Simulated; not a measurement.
The system is CuO.

```
Cu O
1.0
     0.00000    2.11656    2.11656
     2.11656    0.00000    2.11656
     2.11656    2.11656    0.00000
Cu O
1 1
Direct
  0.02950 0.02810 0.90803
  0.47050 0.47190 0.59197
```

The cell comes from a database or a generator and needn't be the stable form of this composition.

- Program: an electronic-structure code
- Task: relaxation of cell and atoms
- Functional: LDA
- Potentials or basis: built-in PAW
- Cutoff: 420 eV (not typed: the program's choice for these potentials)
- k mesh: 11 × 11 × 11
- Occupations: fermi-dirac, width 0.05 eV
- Spin: no spin polarisation
- Hubbard terms: Cu d U = 5.3 eV

At the start: volume 9.48 Å³/atom.

Task: Where does the relaxation end?

Result: It ends after 10 steps and the volume is 8.88 Å³/atom (-6.4 %); space group Fm-3m (No. 225, to 0.05 Å).

Step by step:
```csv
step,energy change (eV),largest force (eV/Å),volume (Å³)
1,0.0000,0.9467,18.96
2,-0.0432,1.1023,18.82
3,-0.0955,1.2824,18.63
4,-0.4188,0.3853,17.69
5,-0.4542,0.0068,17.92
6,-0.4564,0.0146,17.81
7,-0.4567,0.0002,17.79
8,-0.4507,0.0002,17.79
9,-0.4510,0.0000,17.75
10,-0.4506,0.0000,17.75
```

Final structure:
```
Cu O
1.0
    -0.00004    2.07057    2.07052
     2.07068   -0.00005    2.07053
     2.07054    2.07045    0.00008
Cu O
1 1
Direct
  0.00000 0.00000 0.00000
  0.50000 0.50000 0.50000
```

Caveat: the electronic state changed during the relaxation; the plane-wave basis is chosen anew once the cell has moved, so the energies of steps on either side of that aren't comparable; the pressure holds a Pulay correction of +1.1 GPa for the finite cutoff; an odd number of electrons without spin polarisation forces a metal; a magnetic or distorted state may lie lower; the run has no spin polarisation; U without spin polarisation on a metal has little footing; the PAW data sets come from PBE, with cores solved anew for the run's functional, which leaves a small shift of forces and pressure.

The LDA+U cell relaxation behind this (2 atoms in its input) took 3 min (wall time) on 2 threads of Arm Neoverse V1, with a peak memory of 0.63 GiB. The command was `dft run input.yaml --threads 2 --pin off --max-ram 5632MiB --backend cpu --events-out ev --progress --plain --runs-dir out`. The host was shared, so the time is rough. The program was a development build.
